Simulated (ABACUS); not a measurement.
Input of an ABACUS 3.10.1 run:

The input INPUT:

```
INPUT_PARAMETERS
suffix              MgRh
calculation         scf
basis_type          lcao
pseudo_dir          ./
orbital_dir         ./
symmetry            1
dft_functional      pbe
ecutwfc             100
pseudo_rcut         10
nspin               1
nbands              18
ks_solver           genelpa
smearing_method     fd
smearing_sigma      0.00367493
scf_thr             1e-07
scf_nmax            100
mixing_type         broyden
mixing_beta         0.7
cal_force           1
cal_stress          1
out_mul             1
```

STRU

```
ATOMIC_SPECIES
Rh 102.9055 Rh.upf
Mg 24.3050 Mg.upf

NUMERICAL_ORBITAL
Rh_confined-atom_7au_3s2p2d1f.orb
Mg_confined-atom_8au_3s2p1d.orb

LATTICE_CONSTANT
1.8897261246

LATTICE_VECTORS
3.0992000000 0.0000000000 0.0000000000
0.0000000000 3.0992000000 0.0000000000
0.0000000000 0.0000000000 3.0992000000

ATOMIC_POSITIONS
Direct

Rh
0.0
1
0.4925980000 0.5305000000 0.5073000000 1 1 1

Mg
0.0
1
0.0088010000 0.0184040000 -0.0000710000 1 1 1
```

Contents of KPT:

```
K_POINTS
0
Gamma
9 9 9 0 0 0
```

Potentials or basis: PseudoDojo NC SR 0.4.1 PBE standard, DZP LCAO (the cutoffs set its grid).

Command:

```bash
$ OMP_NUM_THREADS=1 mpirun -np 4 abacus > log
```

Estimate the band gap on the k mesh.

none (metal or under the smearing width).

Estimate the pressure.

4.4 GPa.

What does it give for the largest force?

0.404 eV/Å.

Forces on the atoms (eV/Å):
```
Rh   0.304 -0.228 -0.138
Mg  -0.304  0.228  0.138
```

Caveat: the atomic orbitals were generated for these runs and aren't a published set; the basis of atomic orbitals isn't converged, which shifts pressures, moduli and gaps.

The PBE single point behind this (2 atoms in its input) needed 11 s on 4 MPI ranks of AMD EPYC 7B13 (Zen 3). The host was shared with other jobs.
